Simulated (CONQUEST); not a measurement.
A run of CONQUEST 1.3 is set up as follows.

The input Conquest_input:

```
IO.Title C
IO.Coordinates coords.dat
IO.FractionalAtomicCoords T
IO.Iprint 2
IO.Iprint_init 1
General.NumberOfSpecies 1
General.PseudopotentialType hamann
AtomMove.TypeOfRun static
AtomMove.FullStress T
Grid.GridCutoff 120
DM.SolutionMethod diagon
Diag.MPMesh T
Diag.GammaCentred T
Diag.MPMeshX 10
Diag.MPMeshY 10
Diag.MPMeshZ 8
Diag.kT 0.00183747
minE.SCTolerance 1e-6
SC.MaxIters 100
IO.AtomChargeOutput T
IO.DumpChargeDensity T
IO.DumpESPot T
%block ChemicalSpeciesLabel
1 12.010 C
%endblock
```

Contents of coords.dat:

```
    4.7660140857     0.0000000000     0.0000000000
    0.0000000000     4.7660140857     0.0000000000
    0.0000000000     0.0000000000     6.7401617577
4
  0.0000000000   0.5000000000   0.2500000000 1 T T T
  0.5000000000   0.0000000000   0.7500000000 1 T T T
  0.0000000000   0.0000000000   0.5000000000 1 T T T
  0.5000000000   0.5000000000   0.0000000000 1 T T T
```

Potentials or basis: PseudoDojo NC PBEsol, DZP, grid cutoff 120 Ha.

Launch:

```console
$ OMP_NUM_THREADS=1 Conquest
```

**Question.** Estimate the band gap on the k mesh.

**Answer.** 4.14 eV.

**Question.** Estimate the pressure.

**Answer.** 2.6 GPa.

Caveat: the box holds several primitive cells, so bands are folded and the points are those of the box's own zone; the basis of atomic orbitals isn't converged, which shifts pressures, moduli and gaps; the run breaks the cell's symmetry a little.

**Measured values to compare with.**

From “Fermi level pinning by defects can explain the large reported carbon 1s binding energy variations in diamond”, 2019, arxiv:1902.02958, for a bulk crystal of C: band gap 5.5 eV.

Against the measured gap of C, 5.5 eV (quoted in “Fermi level pinning by defects can explain the large reported carbon 1s binding energy variations in diamond”, 2019, arxiv:1902.02958), the calculated 4.14 eV is off by -1.36 eV. 2 values of this kind are on record in papers (5.47 to 5.5 eV); this one was drawn at random among those near their median. The value is that of PBEsol in an atomic basis (PseudoDojo NC PBEsol, DZP, grid cutoff 120 Ha), whose error adds to the functional's, on a finite k mesh, which can miss the band edges, without temperature or zero-point motion. Semilocal functionals fall short of measured gaps as a rule.

Run time: a run of the PBEsol single point behind this took 3.5 min of wall time on one thread of Intel Xeon Platinum 8375C (Ice Lake). The host was shared, so the time is rough.
